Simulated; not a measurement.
# Stress against strain in TlSbTe₂

```
CELL_PARAMETERS angstrom
2.21250 1.27739 7.76767
-2.21250 1.27739 7.76767
0.00000 -2.55477 7.76767
ATOMIC_POSITIONS crystal
Tl 0.00000 0.00000 0.00000
Sb 0.50000 0.50000 0.50000
Te 0.24300 0.24300 0.24300
Te 0.75700 0.75700 0.75700
```

Atom numbers follow the list: Tl1, Sb2, Te3, Te4.

The conventional cell has a = 4.425 Å, b = 4.425 Å, c = 23.303 Å, α = 90.00°, β = 90.00°, γ = 120.00°. Around Tl (atom 1) lie 6 Te at 3.31 Å. Around Sb (atom 2) lie 6 Te at 3.11 Å. Around Te (atom 3) lie 3 Sb at 3.11 Å and 3 Tl at 3.31 Å.

The cell is COD entry 2310909, as deposited and not checked against the literature; nothing was relaxed.

No spin–orbit coupling, which matters for the heavy atoms here.

Theory: DFT, PBEsol, all-electron LAPW, scalar-relativistic.

The runs use a Γ-centred 9×9×9 k mesh, Fermi–Dirac smearing of 0.05 eV, basis error target 1 meV/atom, no spin polarisation.

The strain is applied along the Cartesian axes of the cell as listed (the other components stay zero). Fractional coordinates are held (clamped ions).

σ is the change of stress from the unstrained cell, whose pressure is -1.09 GPa (positive in compression); in σ tension is positive, so slopes are stress–strain coefficients at that pressure.

Only quantities that a quadratic follows smoothly over the whole series are listed; rougher ones are left out.

```
εxx = εyy  σzz (GPa)  σxx (GPa)
  -0.0200      -1.39      -1.93
  -0.0100      -0.65      -0.92
   0.0000       0.00       0.00
   0.0200       1.06       1.62
```

Fit the series and read off the stiffness at zero strain.

Least-squares fits y = p0 + p1 x + p2 x² to the rows give σzz (GPa): p1 = 61.2, p2 = -420; σxx (GPa): p1 = 88.7, p2 = -390. So C13 + C23 = 61 GPa and C11 + C12 = 89 GPa, for these axes.

One run, at εxx = εyy = 0.0100, is withheld. Predict its row.

The fits give 0.57, 0.85; the run gave 0.56, 0.85.

Time and hardware: 5 timed runs behind this (inputs of 4 atoms) took 2 to 3 min of wall time each (median 2.6 min), on one thread of AMD EPYC 7R43 (Zen 3) or Arm Neoverse V1. Launch command: `dft run input.yaml --threads 1 --pin off --max-ram 4096MiB --backend cpu --events-out ev --progress --plain --runs-dir out`. The hosts were shared, and the program was a development build.
